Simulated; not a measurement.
KAuI₄O₁₂: checking a database structure before trusting its electric field gradients

The cell is a computed structure from the Materials Project (it need not be an observed phase), taken as it stands.

Space group C2 (No. 5); a = 13.7327, b = 5.6873, c = 8.5149 Å, β = 108.99°.

| site | Wyckoff | site symmetry | x | y | z |
| --- | --- | --- | --- | --- | --- |
| K | 2a | 2 | 0.5000 | 0.4881 | 0.0000 |
| Au | 2b | 2 | 0.5000 | 0.2974 | 0.5000 |
| I3 | 4c | 1 | 0.6501 | 0.9914 | 0.3407 |
| I5 | 4c | 1 | 0.6810 | 0.0483 | 0.8343 |
| O7 | 4c | 1 | 0.6501 | 0.8358 | 0.5279 |
| O9 | 4c | 1 | 0.5239 | 0.9168 | 0.1963 |
| O11 | 4c | 1 | 0.6168 | 0.2993 | 0.4030 |
| O13 | 4c | 1 | 0.8021 | 0.1403 | 0.8093 |
| O15 | 4c | 1 | 0.6976 | 0.1753 | 0.0388 |
| O17 | 4c | 1 | 0.6024 | 0.3174 | 0.7301 |

One atom of each set is listed; the run and its k-mesh use a cell of 18 atoms with edges of 7.43, 7.43, 8.51 Å.

Level of theory: DFT, PBE, plane waves and PAW, scalar-relativistic, 420 eV cutoff, Γ-centred 5×5×3 k-points, Fermi–Dirac smearing 0.02 eV.

(1) Do the atoms and the cell lie near the calculated equilibrium?

Answers

(1) Nearly. The largest force is 0.27 eV/Å, on atom 17 (O: 1 I at 1.92 Å, 1 Au at 2.01 Å, angle 121°; also 1 K at 3.21 Å), and the pressure is -0.1 GPa. Relaxing the atoms is still advisable, since electric field gradients respond to shifts of a few hundredths of an ångström.

The run behind this (18 atoms in its input) took 2.6 min of wall time on one thread of Arm Neoverse V1. Command: `dft run input.yaml --threads 1 --pin off --max-ram 2560MiB --backend cpu --events-out ev --progress --plain --runs-dir out`. The host was shared, and the program was a development build.
